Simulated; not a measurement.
Lattice vibrations of NbP2 at Γ

Level of theory: DFT PBEsol, scalar-relativistic, plane waves, PAW. Cutoff 420 eV, 12×12×6 k-points (Γ-centred), Fermi-Dirac smearing of 0.15 eV. No spin polarisation. Phonons by linear response, acoustic sum rule imposed.

Relaxed structure:
```
CELL_PARAMETERS angstrom
4.40904 -1.61907 0.00936
4.40904 1.61907 0.00936
-3.63934 0.00000 6.55615
ATOMIC_POSITIONS crystal
Nb 0.84063 0.84063 0.79981
Nb 0.15937 0.15937 0.20019
P 0.59745 0.59745 0.89888
P 0.40255 0.40255 0.10112
P 0.13444 0.13444 0.52589
P 0.86556 0.86556 0.47411
```

In a metal, frequencies and elastic constants depend on the k mesh and the smearing, soft modes and shear constants most. A semilocal functional can close a gap that the real compound has.

Optical modes at Γ; i marks an imaginary frequency:
```
frequency (cm⁻¹) degeneracy
             163           1
             198           1
             220           1
             233           1
             252           1
             259           1
             268           1
             301           1
             303           1
             320           1
             354           1
             374           1
             390           1
             408           1
             432           1
```

All 15 optical modes at Γ are real: no displacement of atoms at fixed cell lowers the energy to second order. Strains and modes at other wave vectors aren't tested by this run.

Whether NbP2 exists in this form wasn't checked.

Cost: 1 run of about 8.6 core-minutes, on Intel Xeon Platinum 8375C (Ice Lake) (shared hosts).